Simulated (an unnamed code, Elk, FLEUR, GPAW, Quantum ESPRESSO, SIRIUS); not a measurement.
**Sb: 6 runs at one level of theory**

```
Sb
1.0
     0.00000    2.37124    2.37124
     2.37124    0.00000    2.37124
     2.37124    2.37124    0.00000
Sb
1
Cartesian
  0.0000 0.0000 0.0000
```

This isn't the form of Sb at room conditions, which is rhombohedral.

Alike in all runs: task equation of state; functional PBEsol; k mesh 10 × 10 × 10; occupations fermi-dirac, width 0.05 eV; no spin polarisation; no spin-orbit coupling.

```tsv
program and potentials	plane-wave cutoff (eV)	notes	equilibrium volume (Å³/atom)	bulk modulus (GPa)
unnamed code, all-electron LAPW, scalar-relativistic	-	-	26.15	63.5
Quantum ESPRESSO, GBRV 1.5 PBEsol	612	-	26.21	63.7
GPAW, PAW data sets generated for this functional	600	-	26.01	63.3
FLEUR, all-electron, FLAPW	-	-	26.15	63.5
SIRIUS, PseudoDojo 0.4.1 PBEsol standard (scalar relativistic)	1102	-	26.19	63.9
Elk, all-electron APW+lo, large basis	-	-	26.15	63.7
```

The equilibrium volume spans 26.01 (GPAW, PAW data sets generated for this functional) to 26.21 Å³/atom (Quantum ESPRESSO, GBRV 1.5 PBEsol), with all-electron results at 26.15. The bulk modulus spans 63.3 (GPAW, PAW data sets generated for this functional) to 63.9 GPa (SIRIUS, PseudoDojo 0.4.1 PBEsol standard (scalar relativistic)), with all-electron results at 63.5 to 63.7.

Differences between rows come from potentials, basis sets and numerical settings, since the functional is the same but for its coding. Runs on potential files found faulty are left out.

Run times: PBEsol equation of state in the unnamed code, 20 s on one thread. The times give a sense of scale. The hosts were shared with other jobs. The unnamed code was a development build. Quantum ESPRESSO was version 7.5.
